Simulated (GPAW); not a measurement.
Runs of GPAW 26.7.0 on SiB6. The structure is cubic, space group Pm-3m (No. 221). Conventional cell: a = 4.130 Å, b = 4.130 Å, c = 4.130 Å, α = 90.00°, β = 90.00°, γ = 90.00°. Si (site symmetry m-3m) has 24 B at 3.05 Å as nearest neighbours. Around B (site symmetry 4mm) lie 5 B at 1.69 to 1.73 Å. 

```csv
task,level,potentials or basis,cell,k mesh,cutoff (eV),smearing,maxiter,band path,band points,convergence,gap on the mesh (eV),pressure (GPa),largest force (eV/Å)
band structure,PBEsol+D3(BJ),"PAW data sets generated in the run's folder for this functional, pw",as given,7 × 7 × 7,800,gaussian 0.05 eV,150,"GXMGRX,MR",100,-,0.48,-1.1,2.63
single point,PBEsol,"PAW data sets generated in the run's folder for this functional, pw",as given,7 × 7 × 7,800,gaussian 0.05 eV,150,-,-,-,0.48,(b),2.64
single point,PBE,"GPAW PAW data sets (gpaw-data 1.2.1), pw",as given,5 × 5 × 5,600,fermi-dirac 0.05 eV,120,-,-,default,0.54,3.9,2.64
single point,PBE,"GPAW PAW data sets (gpaw-data 1.2.1), pw",the cell as VASP's run set it,7 × 7 × 7,800,gaussian 0.02 eV,150,-,-,-,(c),3.8,(a)
```

Alike in all rows: no spin polarisation.

Q: Estimate the missing entries.

A: (a) 2.68; (b) 1.5; (c) 0.50.

Caveats: forces of over 1 eV/Å show positions far from the minimum, so gaps and moduli don't describe the material at rest (some runs); an odd mesh through Γ misses points on the zone boundary, where band edges often lie (some runs); the cutoff is short for stress and forces, so pressures can be off by a GPa or more (some runs).

Not every run made on this cell is shown here.

Wall times with 7 atoms in the input: PBE single point (2 runs), 7.5 to 37 s each; PBEsol single point, 32 s; PBEsol+D3(BJ) band structure, 2.3 min. They ran on one thread of various AMD EPYC and Arm Neoverse processors. This isn't a like-for-like benchmark. The hosts were shared with other jobs.
